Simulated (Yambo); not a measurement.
# TiSi (Amm2) in Yambo: a series of runs, part 2 of 2

Yambo 5.3.0.

## 5. Optical spectrum, PBEsol

Input file optics6.in:

```
optics
chi
Chimod= "IP"
% BndsRnXd
 1 | 23 |
%
% LongDrXd
 0 | 0 | 1 |
%
% QpntsRXd
 1 | 1 |
%
% EnRngeXd
 0 | 30 | eV
%
% DmRngeXd
 0.1 | 0.1 | eV
%
ETStpsXd= 150
Gauge= "velocity"
```

Input file scf.in:

```
&CONTROL
  calculation = 'scf'
  prefix = 'pwscf'
  outdir = './tmp'
  pseudo_dir = './pseudo'
/
&SYSTEM
  ibrav = 0
  nat = 2
  ntyp = 2
  ecutwfc = 84
  nbnd = 14
  occupations = 'smearing'
  smearing = 'fd'
  degauss = 0.00367493
  force_symmorphic = .true.
/
&ELECTRONS
  conv_thr = 4d-10
  electron_maxstep = 120
  mixing_beta = 0.5
/
ATOMIC_SPECIES
Ti    47.8670 Ti.upf
Si    28.0850 Si.upf
CELL_PARAMETERS angstrom
   3.7989490000    0.0000000000    0.0000000000
   0.0000000000    1.8066970000    2.1394810000
   0.0000000000   -1.8066970000    2.1394810000
ATOMIC_POSITIONS angstrom
Ti     0.0000000000    0.0000000000    0.1918515402
Si     1.8994745000    0.0000000000    2.3819441028
K_POINTS automatic
12 14 14 0 0 0
```

Input file nscf.in:

```
&CONTROL
  calculation = 'nscf'
  prefix = 'pwscf'
  outdir = './tmp'
  pseudo_dir = './pseudo'
/
&SYSTEM
  ibrav = 0
  nat = 2
  ntyp = 2
  ecutwfc = 84
  nbnd = 33
  occupations = 'smearing'
  smearing = 'fd'
  degauss = 0.00367493
  force_symmorphic = .true.
/
&ELECTRONS
  conv_thr = 1d-08
  diago_full_acc = .true.
  diago_thr_init = 1d-06
/
ATOMIC_SPECIES
Ti    47.8670 Ti.upf
Si    28.0850 Si.upf
CELL_PARAMETERS angstrom
   3.7989490000    0.0000000000    0.0000000000
   0.0000000000    1.8066970000    2.1394810000
   0.0000000000   -1.8066970000    2.1394810000
ATOMIC_POSITIONS angstrom
Ti     0.0000000000    0.0000000000    0.1918515402
Si     1.8994745000    0.0000000000    2.3819441028
K_POINTS automatic
12 14 14 0 0 0
```

Potentials or basis: PseudoDojo 0.4.1 SR PBEsol standard.

The run is started by

```
> OMP_NUM_THREADS=1 pw.x -in scf.in > scf.out
> OMP_NUM_THREADS=1 pw.x -in nscf.in > nscf.out
> cd tmp/pwscf.save; p2y; mv SAVE ../..; cd ../..
> OMP_NUM_THREADS=1 yambo
> OMP_NUM_THREADS=1 yambo -F optics6.in -J optics6 -C optics6_out
```

Yambo's report:

```text
[... sections 02.01 to 02.04 as in the set-up run ...]

[... 5 lines left out ...]
  [X] Bosonic    Temperature                        :  0.258606E-1   300.100    [eV K]
  [X] Finite Temperature mode                       : yes
  [X] El. density                                   :  0.54479E+24 [cm-3]
  [X] Fermi Level                                   :  13.16818 [eV]

  [X] === Gaps and Widths ===
  [X] Conduction Band Min                           :  13.16818 [eV]
  [X] Valence Band Max                              :  13.16818 [eV]
  [X] Filled Bands                                  :   7
  [X] Metallic Bands                                :   8  10
  [X] Empty Bands                                   :   11   33

  [X] === Metallic Characters ===
  [X] N of el / N of met el                         :  16.00000   2.01305
  [X] Average metallic occ.                         :  0.167754

  [WARNING] [X] Metallic system

 [03] Transferred momenta grid and indexing
 ==========================================

 IBZ Q-points                                      :   399
 BZ  Q-points                                      :  2352

 K/Q-points units:
 rlu = crystal or reduced units; cc = cartesian coordinates; iku = interal k-units

 Q [  1]        [rlu]:  0.000000  0.000000  0.000000
 Q [  2]        [rlu]:   0.0000     -0.13825E-17  0.71429E-01
 Q [  3]        [rlu]:   0.0000     -0.11695E-16  0.14286
 Q [  4]        [rlu]:   0.0000      0.25599E-16  0.21429
 Q [  5]        [rlu]:   0.0000     -0.55301E-17  0.28571
 Q [  6]        [rlu]:   0.0000      0.16920E-16  0.35714
[... 42 lines left out ...]
 Q [ 49]        [rlu]:  0.000000  0.357143  0.357143
 Q [ 50]        [rlu]:  0.000000  0.357143  0.428571

 Remaining 349 points informations can be written running with -fatlog

 [04] Dipoles
 ============

  [04.01] Setup: observables and procedures
  =========================================

  [WF-Oscillators/G space/Transverse up loader] Normalization (few states)  min/max  :  0.28401E-16   1.0000

  [WR./optics6//ndb.dipoles]------------------------------------------------------
   Brillouin Zone Q/K grids (IBZ/BZ)                :   399  2352   399  2352
   RL vectors                                       :   3469 [WF]
   Fragmentation                                    : yes
   Electronic Temperature                           :  300.1000 [K]
   Bosonic    Temperature                           :  300.1000 [K]
   DIP band range                                   :   1  23
   DIP band range limits                            :  10   8
   DIP e/h energy range                             : -1.000000 -1.000000 [eV]
   RL vectors in the sum                            :   3469
   [r,Vnl] included                                 : yes
   Bands ordered                                    : yes
   Direct v evaluation                              : no
   Approach used                                    : G-space v
   Dipoles computed                                 : R V P [G-space]
   Wavefunctions                                    : Perdew, Burke & Ernzerhof SOL(X)+Perdew, Burke & Ernzerhof SOL(C)

  [WARNING] [r,Vnl^pseudo] included in position and velocity dipoles.

  [WARNING] In case H contains other non local terms, these are neglected

 [05] Optics
 ===========

 [X-CG] R(p) Tot o/o(of R):   41999  301354     100

 [WARNING] The system is a metal but Drude term not included.
```

o-optics6.eps_q1_ip:

```text
# Absorption @ Q(1):   0.00000000      0.00000000      1.00000000    [q->0 direction]
#
# [ X ] Hartree size                              :  1
# [GEN] GF Energies                               : Perdew, Burke & Ernzerhof SOL(X)+Perdew, Burke & Ernzerhof SOL(C)
# [GEN] Green`s Function                          : Retarded
#
# [GEN] Gauge                                     : Velocity
# [GEN] [r,Vnl] included                          : yes
#
#    E[1] [eV]          Im(eps)            Re(eps)
#
        0.272114E-8        0.22042E-15        477.6254
        0.201342           154.1865           88.64284
        0.402685           141.5966           34.93574
        0.604027           86.87994          -15.94144
        0.805369           55.92532          -10.86952
        1.006711           40.93595          -4.699783
[... 142 lines left out ...]
        29.79866           0.016985           1.028772
        30.00000           0.016082           1.052625
#
```

Results:

* Band gap on the k mesh, mean-field level: none (metal or under the smearing width)

Dielectric function (along the field direction of the input):
| energy (eV) | real part | imaginary part |
| --- | --- | --- |
| 0.40 | 34.94 | 141.60 |
| 0.81 | -10.87 | 55.93 |
| 1.21 | -5.73 | 31.60 |
| 1.81 | -1.93 | 17.67 |
| 2.21 | 0.18 | 13.97 |
| 2.82 | 2.04 | 13.29 |
| 3.22 | 3.05 | 11.16 |
| 3.83 | 1.90 | 11.36 |
| 4.23 | 4.65 | 10.38 |
| 4.83 | 2.82 | 15.11 |
| 5.23 | -0.54 | 16.23 |
| 5.84 | -5.85 | 13.25 |
| 6.24 | -5.45 | 10.54 |
| 6.85 | -6.20 | 6.82 |
| 7.25 | -6.34 | 5.42 |
| 7.85 | -5.14 | 3.25 |
| 8.26 | -3.85 | 2.83 |
| 8.86 | -3.32 | 3.55 |
| 9.26 | -3.58 | 1.95 |
| 9.87 | -2.90 | 1.68 |
| 10.27 | -2.40 | 1.23 |
| 10.87 | -1.92 | 1.14 |
| 11.28 | -1.80 | 1.11 |
| 11.88 | -1.55 | 0.86 |
| 12.28 | -1.27 | 0.70 |
| 12.89 | -1.11 | 0.78 |
| 13.29 | -1.17 | 0.74 |
| 13.89 | -0.85 | 0.39 |
| 14.30 | -0.76 | 0.34 |
| 14.90 | -0.51 | 0.27 |
| 15.30 | -0.42 | 0.31 |
| 15.91 | -0.27 | 0.22 |
| 16.31 | -0.18 | 0.20 |
| 16.91 | -0.08 | 0.20 |
| 17.32 | 0.01 | 0.20 |
| 17.92 | 0.04 | 0.21 |
| 18.32 | 0.11 | 0.19 |
| 18.93 | 0.19 | 0.16 |
| 19.33 | 0.25 | 0.21 |
| 19.93 | 0.28 | 0.14 |

Energy-loss function:
| energy (eV) | loss |
| --- | --- |
| 0.0 | 0.000 |
| 1.2 | 0.031 |
| 2.6 | 0.081 |
| 3.8 | 0.086 |
| 5.2 | 0.062 |
| 6.4 | 0.068 |
| 7.9 | 0.088 |
| 9.1 | 0.116 |
| 10.5 | 0.190 |
| 11.7 | 0.273 |
| 13.1 | 0.455 |
| 14.3 | 0.487 |
| 15.7 | 1.476 |
| 16.9 | 4.383 |
| 18.3 | 3.966 |
| 19.5 | 2.058 |
| 20.9 | 0.881 |
| 22.1 | 0.651 |
| 23.6 | 0.244 |
| 24.8 | 0.157 |
| 26.2 | 0.082 |
| 27.4 | 0.033 |
| 28.8 | 0.018 |
| 30.0 | 0.015 |

Caveat: the intraband (Drude) term of the metal is left out; the ground state has no gap, which makes the many-body step unreliable; independent-particle spectra lack excitons.

## 6. Overview

| direction of the field or of q to 0 | broadening | kernel | top of the energy range | energy points | other keys | gap on the mesh (eV) |
| --- | --- | --- | --- | --- | --- | --- |
| x + y + z | 0.3 eV | none (independent particles) | 20 eV | 150 | - | none |
| x + y + z | 0.3 eV | Hartree (RPA with local fields) | 10 eV | 150 | - | none |
| z | 0.3 eV | long-range correction | 20 eV | 200 | several, not listed | none |
| z | 0.1 eV | none (independent particles) | 30 eV | 150 | several, not listed | none |

Alike in all rows: task optical spectrum; level PBEsol; potentials or basis PseudoDojo 0.4.1 SR PBEsol standard; no spin polarisation; cell as given; k mesh 12 × 14 × 14; cutoff (eV) 1143; smearing fermi-dirac 0.05 eV.

Caveats: the intraband (Drude) term of the metal is left out; the ground state has no gap, which makes the many-body step unreliable; independent-particle spectra lack excitons (some runs); these spectra lack excitons (some runs); the long-range kernel's strength is typed, not fitted to the crystal's screening (some runs).

Absolute energies hang on the potentials; compare differences alone.
